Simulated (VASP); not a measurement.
A calculation with VASP 6.6.1 of TiS2 (ASE script, structure from a P1 CIF):

The input run.py:

```python
from ase.calculators.vasp import Vasp
from ase.dft.bandgap import bandgap
from ase.io import read

atoms = read('TiS2.cif')
calc = Vasp(
    directory='calc',
    xc='pbe',
    pp='PBE',
    setups='gw',
    prec='Accurate',
    encut=550,
    ediff=1e-07,
    ismear=0,
    sigma=0.1,
    lreal=False,
    lasph=True,
    nelm=100,
    algo='Normal',
    isif=2,
    lwave=False,
    lcharg=True,
    lelf=True,
    lvhar=True,
    kpts=[9, 9, 5],
    gamma=True,
    nbands=19,
)
atoms.calc = calc

print('energy (eV):', atoms.get_potential_energy())
print('free energy (eV):', atoms.get_potential_energy(force_consistent=True))
print('forces (eV/A):')
print(atoms.get_forces())
print('stress (eV/A^3, Voigt):', atoms.get_stress())
print('Fermi level (eV):', calc.get_fermi_level())
gap, top, bottom = bandgap(calc)
print('band gap (eV):', gap, 'from (spin, k, band)', top, 'to', bottom)
```

Contents of TiS2.cif:

```cif
data_TiS2
_cell_length_a 3.41200000
_cell_length_b 3.41200000
_cell_length_c 5.69500000
_cell_angle_alpha 90.00000000
_cell_angle_beta 90.00000000
_cell_angle_gamma 120.00000000
_space_group_name_H-M_alt 'P1'
_space_group_name_Hall 'P 1'
_space_group_IT_number 1
loop_
_space_group_symop_operation_xyz
'x,y,z'
loop_
_atom_site_label
_atom_site_type_symbol
_atom_site_symmetry_multiplicity
_atom_site_Wyckoff_symbol
_atom_site_fract_x
_atom_site_fract_y
_atom_site_fract_z
_atom_site_occupancy
Ti1 Ti 1 a 0.0000000000 0.0000000000 0.0000000000 1
S1 S 1 a 0.6666666667 0.3333333333 0.7500000000 1
S2 S 1 a 0.3333333333 0.6666666667 0.2500000000 1
```

Potentials or basis: VASP PAW PBE potentials, release 64 (Ti_sv_GW, S_GW).

Command:

```console
$ python run.py
```

Q: Write the same calculation in another form: native input, structure from a POSCAR.

A: As run:

The input INCAR:

```
SYSTEM = TiS2
PREC = Accurate
ENCUT = 550
EDIFF = 1E-6
ISMEAR = 0
SIGMA = 0.1
LREAL = .FALSE.
LASPH = .TRUE.
NELM = 60
ALGO = Normal
ISIF = 2
LWAVE = .FALSE.
LCHARG = .FALSE.
GGA = PE
NBANDS = 19
```

The input KPOINTS:

```
Automatic mesh
0
G
  9 9 5
  0 0 0
```

File POSCAR:

```
TiS2
1.0
    3.4120000000      0.0000000000      0.0000000000
   -1.7060000000      2.9548786777      0.0000000000
    0.0000000000      0.0000000000      5.6950000000
Ti S
1 2
Cartesian
    0.0000000000      0.0000000000      0.0000000000
    1.7060000002      0.9849595591      4.2712500000
   -0.0000000002      1.9699191186      1.4237500000
```

Potentials or basis: VASP PAW PBE potentials, release 64 (Ti_sv_GW, S_GW).

The run is started by

```bash
$ cat potpaw_PBE.64/Ti_sv_GW/POTCAR potpaw_PBE.64/S_GW/POTCAR > POTCAR
$ mpirun -np 1 vasp_std > vasp.out
```

Both were run:

|  | ASE script, structure from a P1 CIF | native input, structure from a POSCAR |
| --- | --- | --- |
| Pressure | 0.0 GPa | 0.0 GPa |
| Largest force | 0.137 eV/Å | 0.137 eV/Å |
| Band gap on the k mesh | none (metal or under the smearing width) | none (metal or under the smearing width) |

Keys that steer only the numerical path or the files written may differ.

Timing: of two timed runs behind this (PBE single point; inputs of 3 atoms), the shorter took 63 s of wall time and the longer 72 s, on one MPI rank of Intel Xeon 6975P-C (Granite Rapids). The hosts were shared, so the times are rough.
